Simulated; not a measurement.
## Relaxation of TlBi$_{2}$

All numbers below come from an electronic-structure code, DFT PBE, scalar-relativistic, plane waves, PAW. Settings: 420 eV cutoff, 9×9×14 k-mesh, Gaussian smearing of 0.10 eV, no spin polarisation.

What was changed: relaxed at 20 GPa.

Spin–orbit coupling is left out, which can shift energies with elements as heavy as these.

Other phases may be more stable at this pressure.

Input:

```yaml
crystal:
  lattice:
    - [5.3154788797, 0.0, 0.0]
    - [-2.6577394398, 4.6033397431, 0.0]
    - [0.0, 0.0, 3.1228444762]
  atoms:
    - { symbol: Tl, position: [0.0, 0.0, 0.0] }
    - { symbol: Bi, position: [0.6666666667, 0.3333333333, 0.5] }
    - { symbol: Bi, position: [0.3333333333, 0.6666666667, 0.5] }
basis:
  ecutwfc: 420
kpoints:
  mp_grid: { grid: [9, 9, 14] }
hamiltonian:
  xc: pbe
scf:
  occupations: { method: gaussian, width: 0.1 }
output:
  forces: true
  stress: true
  eigenvalues: true
relax:
  adjacent_minimum: "off"
  f_tol: 0.008
  max_steps: 50
  cell: { stress_tol: 0.08, p_target: 20.0 }
```

F is the free energy. Steps run on the plane waves of an earlier cell, but the last one, and at times one on the way, on a freshly chosen basis, so a repeated geometry can differ a little in energy. The relaxation lowers the enthalpy F + PV at the target pressure, so F itself can rise.

At step 2 F + PV rises: a step can overshoot before the optimiser corrects it.

Steps:

```tsv
step	F − F(1) (eV)	largest force component (eV/Å)	V (Å³/atom)	P (GPa)
1	0.0000	0.000	25.471	18.00
2	0.4826	0.000	24.244	24.36
3	0.1411	0.000	25.072	19.90
4	0.1484	0.000	25.052	20.00
5	0.1488	0.000	25.052	20.00
```

Relaxed structure:

```cif
data_structure
_symmetry_space_group_name_H-M 'P 1'
_symmetry_Int_Tables_number 1
_cell_length_a 5.2865
_cell_length_b 5.2865
_cell_length_c 3.1053
_cell_angle_alpha 90.000
_cell_angle_beta 90.000
_cell_angle_gamma 120.000
_cell_volume 75.16
loop_
_atom_site_label
_atom_site_type_symbol
_atom_site_fract_x
_atom_site_fract_y
_atom_site_fract_z
_atom_site_occupancy
Tl1 Tl 0.00000 0.00000 0.00000 1
Bi1 Bi 0.66667 0.33333 0.50000 1
Bi2 Bi 0.33333 0.66667 0.50000 1
```

The structure is hexagonal, space group P6/mmm (No. 191). The conventional cell has a = 5.287 Å, b = 5.287 Å, c = 3.105 Å, α = 90.00°, β = 90.00°, γ = 120.00°. Tl (site symmetry 6/mmm) has 2 Tl at 3.11 Å and 12 Bi at 3.42 Å as nearest neighbours. Around Bi (site symmetry -6m2) lie 5 Bi at 3.05 to 3.11 Å and 6 Tl at 3.42 Å.

The run converged. The run took of the order of 60 core-seconds.